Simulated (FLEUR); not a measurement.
# NiS (P6_3/mmc) in FLEUR: single point with PBEsol

Aim: the single point of NiS with PBEsol.

All numbers are computed with FLEUR MaX-R8.1 (later development tree); they aren't measurements. Logs are shortened: lines on timing, memory, paths and dates and some standing lists are left out, and cuts for length are marked.

### Step 1. Starting point

Symmetry: P6_3/mmc, No. 194, hexagonal system. The conventional cell has a = 3.425 Å, b = 3.425 Å, c = 5.340 Å, α = 90.00°, β = 90.00°, γ = 120.00°. Around Ni (site symmetry -3m) lie 6 S at 2.39 Å and 2 Ni at 2.67 Å. Around S (site symmetry -6m2) lie 6 Ni at 2.39 Å.

### Step 2. Single point, PBEsol, collinear spin, ferromagnetic start

Input file inp.xml:

```xml
<?xml version="1.0" encoding="UTF-8" standalone="no"?>
<fleurInput fleurInputVersion="0.39">
   <comment>
      NiS                                                                                                 
   </comment>
   <calculationSetup>
      <cutoffs Kmax="5.16" Gmax="16.0" GmaxXC="16.0" numbands="0"/>
      <scfLoop itmax="60" minDistance="0.00001" maxIterBroyd="15" imix="Anderson" alpha="0.05" precondParam="0.0" spinf="2.0" sdNocoIR="T"/>
      <coreElectrons ctail="T" frcor="F" kcrel="0" coretail_lmax="0"/>
      <xcFunctional name="PBEs" relativisticCorrections="F"/>
      <magnetism jspins="2"/>
      <soc l_soc="F" theta="0.0" phi="0.0" spav="F"/>
      <expertModes spex="0" secvar="F"/>
      <geometryOptimization l_f="T" forcealpha="1.0" forcemix="BFGS" epsdisp="0.0005" epsforce="0.0002"/>
      <ldaU l_linMix="F" mixParam="0.05" spinf="1.0"/>
   </calculationSetup>
   <cell>
      <bzIntegration valenceElectrons="48.0" mode="hist" fermiSmearingEnergy="0.00183747">
         <kPointListSelection listName="default-1"/>
         <!-- k-points included here -->
         <xi:include xmlns:xi="http://www.w3.org/2001/XInclude" href="kpts.xml"> </xi:include>
      </bzIntegration>
      <!-- symmetry operations included here -->
      <xi:include xmlns:xi="http://www.w3.org/2001/XInclude" href="sym.xml"> </xi:include>
      <bulkLattice scale="1.0">
         <bravaisMatrix>
            <row-1>    6.4723119767549990     0.0000000000000000     0.0000000000000000</row-1>
            <row-2>   -3.2361559883774995     5.6051865931604787     0.0000000000000000</row-2>
            <row-3>    0.0000000000000000     0.0000000000000000    10.0911375053639993</row-3>
         </bravaisMatrix>
      </bulkLattice>
   </cell>
   <atomSpecies>
      <species name="Nickel (Ni1.000" element="Ni" atomicNumber="28">
         <mtSphere radius="2.15" gridPoints="735" logIncrement="0.017"/>
         <atomicCutoffs lmax="9" lnonsphr="9"/>
         <electronConfig flipSpins="F">
            <coreConfig>(1s1/2) (2s1/2) (2p1/2) (2p3/2)</coreConfig>
            <valenceConfig>(3s1/2) (3p1/2) (3p3/2) (4s1/2) (3d3/2) (3d5/2)</valenceConfig>
            <stateOccupation state="(3d3/2)" spinUp="1.6" spinDown="1.6"/>
            <stateOccupation state="(3d5/2)" spinUp="2.9" spinDown="1.9"/>
         </electronConfig>
         <energyParameters s="4" p="4" d="3" f="4"/>
         <lo type="SCLO" l="0" n="3" eDeriv="0"/>
         <lo type="SCLO" l="1" n="3" eDeriv="0"/>
         <lo type="SCLO" l="1" n="3" eDeriv="1"/>
         <lo type="SCLO" l="2" n="3" eDeriv="2"/>
         <lo type="SCLO" l="3" n="4" eDeriv="2"/>
      </species>
      <species name="Sulfur (S)" element="S" atomicNumber="16">
         <mtSphere radius="1.9" gridPoints="649" logIncrement="0.018"/>
         <atomicCutoffs lmax="8" lnonsphr="8"/>
         <electronConfig flipSpins="F">
            <coreConfig>(1s1/2) (2s1/2) (2p1/2) (2p3/2)</coreConfig>
            <valenceConfig>(3s1/2) (3p1/2) (3p3/2)</valenceConfig>
            <stateOccupation state="(3p1/2)" spinUp="0.666667" spinDown="0.666667"/>
            <stateOccupation state="(3p3/2)" spinUp="1.333333" spinDown="1.333333"/>
         </electronConfig>
         <energyParameters s="3" p="3" d="3" f="4"/>
         <lo type="SCLO" l="0" n="3" eDeriv="2"/>
         <lo type="SCLO" l="1" n="3" eDeriv="2"/>
         <lo type="SCLO" l="2" n="3" eDeriv="2"/>
         <lo type="SCLO" l="3" n="4" eDeriv="2"/>
      </species>
   </atomSpecies>
   <atomGroups>
      <atomGroup species="Nickel (Ni1.000">
         <relPos label="                   1">.0000000000 .0000000000 1.000/2.000</relPos>
         <relPos label="                   2">.0000000000 .0000000000 .0000000000</relPos>
         <force calculate="T" relaxXYZ="TTT"/>
      </atomGroup>
      <atomGroup species="Sulfur (S)">
         <relPos label="                   3">-1.000/3.000 1.000/3.000 -1.000/4.000</relPos>
         <relPos label="                   4">1.000/3.000 -1.000/3.000 1.000/4.000</relPos>
         <force calculate="T" relaxXYZ="TTT"/>
      </atomGroup>
   </atomGroups>
   <output dos="F" band="F" slice="F">
      <checks vchk="F" cdinf="F"/>
      <bandDOS minEnergy="-.5*Htr" maxEnergy="0.5*Htr" sigma="0.015" storeEVData="T"/>
      <vacuumDOS vacdos="F" integ="F" star="F" nstars="0" locx1="0.0" locy1="0.0" locx2="0.0" locy2="0.0" nstm="0" tworkf="0.0"/>
      <unfoldingBand unfoldBand="F" supercellX="1" supercellY="1" supercellZ="1"/>
      <plotting iplot="0" polar="F">
         <plot TwoD="T" vec1="  1.0  0.0  0.0" vec2="  0.0  1.0  0.0" vec3="  0.0  0.0  1.0" zero="  0.0  0.0  0.0" file="plot"/>
      </plotting>
      <chargeDensitySlicing numkpt="0" minEigenval="0.0" maxEigenval="0.0" nnne="0" pallst="F"/>
      <specialOutput eonly="F"/>
      <moessbauerParams electricFieldGradient="T" isomerShift="T" coreHyperfine="T" valenceHyperfine="T"/>
      <magneticCircularDichroism mcd="F" energyLo="-10.0" energyUp="0.0"/>
   </output>
  <!-- We include the file relax.xml here to enable relaxations (see documentation) -->
  <xi:include xmlns:xi="http://www.w3.org/2001/XInclude" href="relax.xml"> <xi:fallback/> </xi:include>
</fleurInput>
```

Input file crystal.txt:

```
NiS
&input cartesian=F /
3.4250000000  0.0000000000  0.0000000000
-1.7125000000  2.9661370080  0.0000000000
0.0000000000  0.0000000000  5.3400000000
1.8897261246
1.0 1.0 1.0

4
28 0.0000000000  0.0000000000  0.5000000000 : 1.000
28 0.0000000000  0.0000000000  0.0000000000 : 1.000
16 0.6666666667  0.3333333333  0.7500000000
16 0.3333333333  0.6666666667  0.2500000000

&kpt div1=9 div2=9 div3=5 gamma=T /
```

Potentials or basis: all-electron, FLAPW.

Run with:

```bash
> inpgen -f crystal.txt -profile fastHighL
> # inp.xml edited to the form shown
> mpirun -n 4 fleur_MPI -pe_per_kpt 1
```

Log:

```text
Welcome to FLEUR        (www.flapw.de)
      MaX-Release 8.1          (www.max-centre.eu)

 ========== k-point set info ==========
 Selected k-point list: default-1
 k-point list type: mesh
 9 x 9 x 5
 Number of k points: 36

 ------------Calculation Setup---------------------------
 Number of MPI-tasks      :            4
 Number of PE/node        :            4
 Number of OMP-threads    :            1
 Using exactly            1  PE per kpt
 k-points in parallel     :            4
 Using exactly            1  PE per kpt
 Using exactly            1  PE per kpt
 Using exactly            1  PE per kpt
 pe's per k-point         :            1
 No of k-point loops      :            9
 Eigenvalue solver        :       lapack
 Number of basis functions:         1008
 Approximate size of matrices (H+S) per k-point:         0.015 GB
 --------------------------------------------------------
 Iteration:     1   Distance:      23.00673989 me/bohr^3
 Iteration:     2   Distance:      17.47483642 me/bohr^3
 Iteration:     3   Distance:      13.10290627 me/bohr^3
 Iteration:     4   Distance:      10.16268662 me/bohr^3
 Iteration:     5   Distance:       5.89524433 me/bohr^3
 Iteration:     6   Distance:       5.88941931 me/bohr^3
 Iteration:     7   Distance:       3.60678465 me/bohr^3
 Iteration:     8   Distance:       1.77188494 me/bohr^3
 Iteration:     9   Distance:       1.81495904 me/bohr^3
 Iteration:    10   Distance:       0.29078497 me/bohr^3
[... 7 lines left out ...]
 Iteration:    18   Distance:       0.02323983 me/bohr^3
 Iteration:    19   Distance:       0.00923154 me/bohr^3
 Iteration:    20   Distance:       0.00694118 me/bohr^3
 Iteration:    21   Distance:       0.00135980 me/bohr^3
 Iteration:    22   Distance:       0.00176056 me/bohr^3
 Iteration:    23   Distance:       0.00045200 me/bohr^3
 Iteration:    24   Distance:       0.00023554 me/bohr^3
 Iteration:    25   Distance:       0.00023348 me/bohr^3
 Iteration:    26   Distance:       0.00002140 me/bohr^3
 Iteration:    27   Distance:       0.00000747 me/bohr^3

 ********************************************************************
 Run finished successfully
 Stop message:
   Structural relaxation: Done
 ********************************************************************
```

It took 4.1 min on 4 MPI ranks of Arm Neoverse V2, shared host.

What came out:

| Property | Result |
| --- | --- |
| Free energy | -104391.0725 eV |
| Band gap on the k mesh | none (metal or under the smearing width) |
| Net moment | 0.00 μB per cell |
| Valence electrons inside the program's atomic spheres | Ni 16.70; S 3.52 (radii Ni 2.15, S 1.9 bohr) |

Levels at points of the mesh, in eV from the Fermi level:
Spin up:
```csv
k point,band 21,band 22,band 23,band 24,band 25,band 26,band 27,band 28
"(0.00, 0.00, 0.00)",-1.45,-1.45,-0.93,-0.42,1.54,1.54,3.58,4.24
```
Spin down:
```tsv
k point	band 22	band 23	band 24	band 25	band 26	band 27
(0.00, 0.00, 0.00)	-1.45	-0.93	-0.42	1.54	1.54	3.58
```

Core levels (eV from the Fermi level):
```tsv
atom	levels
1 Ni	1s1/2 -8194.8, 2s1/2 -972.7, 2p1/2 -847.7, 2p3/2 -830.3
2 Ni	1s1/2 -8194.8, 2s1/2 -972.7, 2p1/2 -847.7, 2p3/2 -830.3
3 S	1s1/2 -2396.6, 2s1/2 -206.3, 2p1/2 -152.2, 2p3/2 -150.9
4 S	1s1/2 -2396.6, 2s1/2 -206.3, 2p1/2 -152.2, 2p3/2 -150.9
```

With open d or f shells a metallic result of PBEsol can be an artefact of self-interaction; +U or a hybrid may open a gap.
